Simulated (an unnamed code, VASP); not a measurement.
# Two plane-wave programs on MgS

```
CELL_PARAMETERS angstrom
4.05466 0.00000 0.00000
-2.02733 3.51144 0.00000
0.00000 0.00000 6.49076
ATOMIC_POSITIONS crystal
Mg 0.66667 0.33333 0.49702
Mg 0.33333 0.66667 0.99702
S 0.33333 0.66667 0.37798
S 0.66667 0.33333 0.87798
```

The cell comes from a database or a generator and needn't be the stable form of this composition.

Alike in both runs: functional PBE; k mesh 6 × 6 × 4; occupations gaussian, width 0.02 eV; no spin polarisation.

The unnamed code relaxed the structure, and its values are those at the end. VASP's run is a single point on that final structure, the one shown.

|  | VASP | unnamed code |
| --- | --- | --- |
| version | VASP 6.6.1 | unnamed code |
| potentials or method | VASP PAW PBE potentials, release 64 (Mg, S) | scalar-relativistic, plane waves, PAW |
| plane-wave cutoff (eV) | 520 | 420 |
| valence electrons in the cell | 16 | 32 |

```tsv
	VASP	unnamed code	unnamed code less VASP
gap on the k mesh at the Fermi level (eV)	3.37	3.38	+0.008
least direct gap on the mesh (eV)	3.37	3.38	+0.008
pressure (GPa)	-0.1	0.0	+0.15
```

The two sets of potentials don't hold the same shells in valence.

Run times:

- unnamed code: 13 s of wall time on 1 thread of an Arm Neoverse V2, started by `dft run input.yaml --threads 1 --pin off --max-ram 2560MiB --backend cpu --events-out ev --progress --plain --runs-dir out`.

Each time is that of a single run on a host shared with other jobs, which can slow it. The unnamed code's time covers its whole relaxation, of 5 steps. The unnamed code was a development build.
